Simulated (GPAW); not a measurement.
The system is Ag.

```
CELL_PARAMETERS angstrom
2.93000 0.00000 0.00000
-1.46500 2.53745 0.00000
0.00000 0.00000 4.79000
ATOMIC_POSITIONS crystal
Ag 0.66667 0.33333 0.75000
Ag 0.33333 0.66667 0.25000
```

This isn't the form of Ag at room conditions, which is fcc.

| Item | Value |
| --- | --- |
| Program | GPAW 26.7.0 |
| Task | relaxation of cell and atoms |
| Functional | PBEsol |
| Dispersion | D3(BJ)+ATM |
| Potentials or basis | PAW data sets generated in the run's folder for this functional |
| Cutoff | 600 eV |
| Basis | pw |
| k mesh | 8 × 8 × 4 |
| Occupations | fermi-dirac, width 0.05 eV |
| Spin | no spin polarisation |

At the start: pressure -9.7 GPa; volume 17.81 Å³/atom.

Question: Where does the relaxation end?

Answer: Over 9 steps the energy falls by 54.6 meV/atom and the volume is 16.19 Å³/atom (-9.1 %); space group P6_3/mmc (No. 194, to 0.05 Å).

The path:
```tsv
step	energy change (eV)	largest force (eV/Å)	pressure (GPa)	volume (Å³)
1	0.0000	0.0000	-9.72	35.61
2	-0.0449	0.0000	-7.83	34.80
3	-0.1055	0.0000	2.02	31.92
4	-0.1084	0.0000	-0.21	32.44
5	-0.1085	0.0000	0.00	32.39
6	-0.1086	0.0000	0.21	32.34
7	-0.1088	0.0000	0.30	32.32
8	-0.1091	0.0000	0.20	32.35
9	-0.1093	0.0000	0.05	32.38
```

Final structure:
```
Ag
1.0
     2.85702    0.00000    0.00000
    -1.42851    2.47425    0.00000
     0.00000    0.00000    4.58085
Ag
2
Cartesian
  1.4285 0.8248 3.4356
  0.0000 1.6495 1.1452
```

Caveat: the real-space grid changes only in steps as the cell moves; pairwise dispersion overbinds metals, which lowers pressure and volume.

Time and hardware: the GPAW run behind this (2 atoms in its input) took 2 min on one thread of Intel Xeon Platinum 8559C (Emerald Rapids). The host was shared, so the time is rough.
